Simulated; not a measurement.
Crystal: LiHF2.

```xyz
4
Lattice="1.4670 0.8470 4.3667 -1.4670 0.8470 4.3667 0.0000 -1.6939 4.3667" Properties=species:S:1:pos:R:3 pbc="T T T"
F     0.0000    0.0000    7.6858
F     0.0000    0.0000    5.4143
Li    0.0000    0.0000    0.0000
H     0.0000    0.0000    6.5500
```

The cell comes from a database or a generator and needn't be the stable form of this composition.

| Quantity | Value |
| --- | --- |
| Program | unnamed code |
| Task | relaxation of cell and atoms |
| Functional | PBE |
| Dispersion | D3(BJ) |
| Potentials or basis | built-in PAW |
| Cutoff | 420 eV (not typed: the program's choice for these potentials) |
| k mesh | 11 × 11 × 11 |
| Occupations | fermi-dirac, width 0.05 eV |
| Spin | no spin polarisation |

At the start: volume 8.14 Å³/atom.

**Question.** How do energy, volume and symmetry change on relaxing?

**Answer.** It ends after 9 steps and the volume is 8.55 Å³/atom (+5.0 %); space group R-3m (No. 166, to 0.05 Å).

The path:
| step | energy change (eV) | largest force (eV/Å) | volume (Å³) |
| --- | --- | --- | --- |
| 1 | 0.0000 | 0.0479 | 32.55 |
| 2 | -0.0040 | 0.0198 | 33.07 |
| 3 | -0.0040 | 0.0023 | 33.79 |
| 4 | -0.0117 | 0.0017 | 33.79 |
| 5 | -0.0109 | 0.0044 | 34.07 |
| 6 | -0.0106 | 0.0005 | 34.14 |
| 7 | -0.0124 | 0.0007 | 34.14 |
| 8 | -0.0122 | 0.0007 | 34.18 |
| 9 | -0.0125 | 0.0007 | 34.18 |

Final structure:
```
CELL_PARAMETERS angstrom
1.49774 0.86472 4.39864
-1.49774 0.86472 4.39864
0.00000 -1.72945 4.39864
ATOMIC_POSITIONS crystal
F 0.58659 0.58659 0.58659
F 0.41341 0.41341 0.41341
Li 0.00000 0.00000 0.00000
H 0.50000 0.50000 0.50000
```

Caveat: the plane-wave basis is chosen anew once the cell has moved, so the energies of steps on either side of that aren't comparable; the pressure holds a Pulay correction of +0.7 GPa for the finite cutoff.

The PBE+D3(BJ) cell relaxation behind this (4 atoms in its input) took 19 s on 2 threads of Arm Neoverse V1, with a peak memory of 0.35 GiB. The command was `dft run input.yaml --threads 2 --pin off --max-ram 5632MiB --backend cpu --events-out ev --progress --plain --runs-dir out`. The host was shared, and the program was a development build.
